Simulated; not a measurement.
All numbers below come from DFT PBE, scalar-relativistic, plane waves, PAW. All cells share a 420 eV cutoff and Γ-centred k meshes spaced at most about 0.3 Å⁻¹ (2π included). No spin polarisation.

All energies are static (0 K, no zero-point motion).

Two forms of Si3N4 were relaxed alike.

A.

```yaml
crystal:
  lattice:
    - [-3.24501, 3.24501, 3.24501]
    - [3.24501, -3.24501, 3.24501]
    - [3.24501, 3.24501, -3.24501]
  atoms:
    - { symbol: Si, position: [0.25000, 0.12500, 0.87500] }
    - { symbol: Si, position: [0.87500, 0.25000, 0.12500] }
    - { symbol: Si, position: [0.75000, 0.37500, 0.62500] }
    - { symbol: Si, position: [0.62500, 0.75000, 0.37500] }
    - { symbol: Si, position: [0.12500, 0.87500, 0.25000] }
    - { symbol: Si, position: [0.37500, 0.62500, 0.75000] }
    - { symbol: N, position: [0.56277, 0.56277, 0.56277] }
    - { symbol: N, position: [0.43723, 0.50000, 0.00000] }
    - { symbol: N, position: [0.50000, 0.00000, 0.93723] }
    - { symbol: N, position: [0.00000, 0.43723, 0.50000] }
    - { symbol: N, position: [0.93723, 0.50000, 0.00000] }
    - { symbol: N, position: [0.06277, 0.06277, 0.06277] }
    - { symbol: N, position: [0.00000, 0.93723, 0.50000] }
    - { symbol: N, position: [0.50000, 0.00000, 0.43723] }
```

B.

```yaml
crystal:
  lattice:
    - [7.66351, 0.00000, 0.00000]
    - [-3.83175, 6.63679, 0.00000]
    - [0.00000, 0.00000, 2.92654]
  atoms:
    - { symbol: Si, position: [0.76891, 0.17501, 0.25000] }
    - { symbol: Si, position: [0.59391, 0.76891, 0.75000] }
    - { symbol: Si, position: [0.82499, 0.59391, 0.25000] }
    - { symbol: Si, position: [0.23109, 0.82499, 0.75000] }
    - { symbol: Si, position: [0.40609, 0.23109, 0.25000] }
    - { symbol: Si, position: [0.17501, 0.40609, 0.75000] }
    - { symbol: N, position: [0.03083, 0.32999, 0.25000] }
    - { symbol: N, position: [0.70084, 0.03083, 0.75000] }
    - { symbol: N, position: [0.67001, 0.70084, 0.25000] }
    - { symbol: N, position: [0.96917, 0.67001, 0.75000] }
    - { symbol: N, position: [0.29916, 0.96917, 0.25000] }
    - { symbol: N, position: [0.32999, 0.29916, 0.75000] }
    - { symbol: N, position: [0.66667, 0.33333, 0.25000] }
    - { symbol: N, position: [0.33333, 0.66667, 0.75000] }
```

**Question.** Which would you expect to be lower, and how large is the difference?

**Answer.** B is lower, by 99 meV/atom. A has space group I-43d (No. 220), 9.8 Å³/atom and a gap of 4.11 eV on its mesh; B has space group P6_3/m (No. 176), 10.6 Å³/atom and a gap of 4.27 eV. The lower one is the more open, so pressure narrows the difference. In A, around Si lie 4 N at 1.76 Å; N is surrounded by 3 Si at 1.76 Å. In B, Si has 4 N at 1.74–1.75 Å; N on a site of symmetry m is surrounded by 3 Si at 1.75 Å; N on a site of symmetry -6 is surrounded by 3 Si at 1.74 Å. Origin: A, reached from a cell as deposited in COD; B, reached from a measured cell (COD).

Kohn–Sham gaps at this level usually fall short of measured ones.
